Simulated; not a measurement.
Does relaxation matter for the field gradients of RbCa2Ta3O10?

Start: a structure deposited in the COD.

Space group P4/mmm (No. 123); a = 3.8573, c = 15.0440 Å.

| site | Wyckoff | site symmetry | x | y | z |
| --- | --- | --- | --- | --- | --- |
| Rb | 1d | 4/mmm | 0.5000 | 0.5000 | 0.5000 |
| Ca | 2h | 4mm | 0.5000 | 0.5000 | 0.1460 |
| Ta4 | 1a | 4/mmm | 0.0000 | 0.0000 | 0.0000 |
| Ta5 | 2g | 4mm | 0.0000 | 0.0000 | 0.2835 |
| O7 | 2g | 4mm | 0.0000 | 0.0000 | 0.4040 |
| O9 | 4i | 2mm. | 0.0000 | 0.5000 | 0.2640 |
| O13 | 2f | mmm. | 0.0000 | 0.5000 | 0.0000 |
| O15 | 2g | 4mm | 0.0000 | 0.0000 | 0.1220 |

One atom of each set is listed.

The numbers come from a DFT calculation (PBE, plane waves and PAW, scalar-relativistic, 420 eV cutoff, Γ-centred 5×5×2 k-points, Fermi–Dirac smearing 0.02 eV).

The largest force at the start is 5.0 eV/Å. Relaxing the ions at fixed cell moves them by 0.129 Å at most (atom 15, O) and 0.083 Å rms.

```tsv
site	moved (Å)	first shell before	first shell after	V_zz before (10²¹ V/m²)	η before
Rb	0.000	8 O at 3.09 Å	8 O at 3.08 Å	2.81	0.00
Ca	0.072	12 O at 2.62–2.92 Å	12 O at 2.49–2.98 Å	0.39	0.00
Ta4	0.000	6 O at 1.84–1.93 Å	6 O at 1.93–1.96 Å	-42.7	0.00
Ta5	0.033	5 O at 1.81–1.95 Å	5 O at 1.79–1.98 Å	25.2	0.00
O7	0.007	1 Ta at 1.81 Å	1 Ta at 1.79 Å	-2.78	0.00
O9	0.127	2 Ta at 1.95 Å, angle 163°	2 Ta at 1.98 Å, angle 154°	1.47	0.68
O13	0.000	2 Ta at 1.93 Å, angle 180°	2 Ta at 1.93 Å, angle 180°	1.68	0.50
O15	0.129	1 Ta at 1.84 Å	2 Ta at 1.96–2.33 Å, angle 180°; also 4 Ca at 2.74 Å	-2.72	0.00
```

**Question.** How do the gradients change?

**Answer.** 

```json
{"site": "Rb", "V_zz after": "3.09", "η after": "0.00", "change of V_zz": "+0.28"}
{"site": "Ca", "V_zz after": "1.24", "η after": "0.00", "change of V_zz": "+0.85"}
{"site": "Ta4", "V_zz after": "1.96", "η after": "0.00", "change of V_zz": "+44.61"}
{"site": "Ta5", "V_zz after": "-3.05", "η after": "0.00", "change of V_zz": "-28.29"}
{"site": "O7", "V_zz after": "-4.51", "η after": "0.00", "change of V_zz": "-1.73"}
{"site": "O9", "V_zz after": "-2.73", "η after": "0.99", "change of V_zz": "–"}
{"site": "O13", "V_zz after": "0.71", "η after": "0.24", "change of V_zz": "-0.97"}
{"site": "O15", "V_zz after": "-0.32", "η after": "0.00", "change of V_zz": "+2.40"}
```

The largest change of V_zz along a kept axis is on Ta4, from -42.7 to 1.96. Small gradients that grow severalfold: Ca (0.39 to 1.24). In per cent, |V_zz| changes by +10 on Rb, -88 to +62 on O (all sites that start above 0.5, bar those whose gradient vanishes or changes sign or whose main axis turns by over 40°). On O13 V_xx and V_yy change places (or their axes turn by over 50°), so the two values of η hide a larger change. V_zz changes sign on Ta4 (same axis), Ta5 (same axis). On O9 the largest principal value lies along another axis in the second run, so the two V_zz can't be compared directly. Forces this large mark an entry whose positions are poorly determined or wrongly transcribed.

Without spin–orbit coupling the gradients at and beside Ta can be off by some per cent, at some sites by more. With these PAW files V_zz is typically within 2 to 3 % of all-electron values, but misses above 10 % occur on Ta.
Before: The database positions are far from the calculated equilibrium, so these values describe the entry as written and may be far from the real compound's.
After: At this cell the PBE pressure is 7 GPa, so with PBE the cell would grow if it were relaxed. The database positions were far from equilibrium, so the relaxed structure may not be the compound's real one.

Time and hardware: of two timed runs behind this (inputs of 16 atoms), the shorter took 8.8 s of wall time and the longer 25 s, on one thread of AMD EPYC 9R45 (Zen 5). Launch command: `dft run input.yaml --threads 1 --pin off --max-ram 2560MiB --backend cpu --events-out ev --progress --plain --runs-dir out`. The hosts were shared, and the program was a development build.
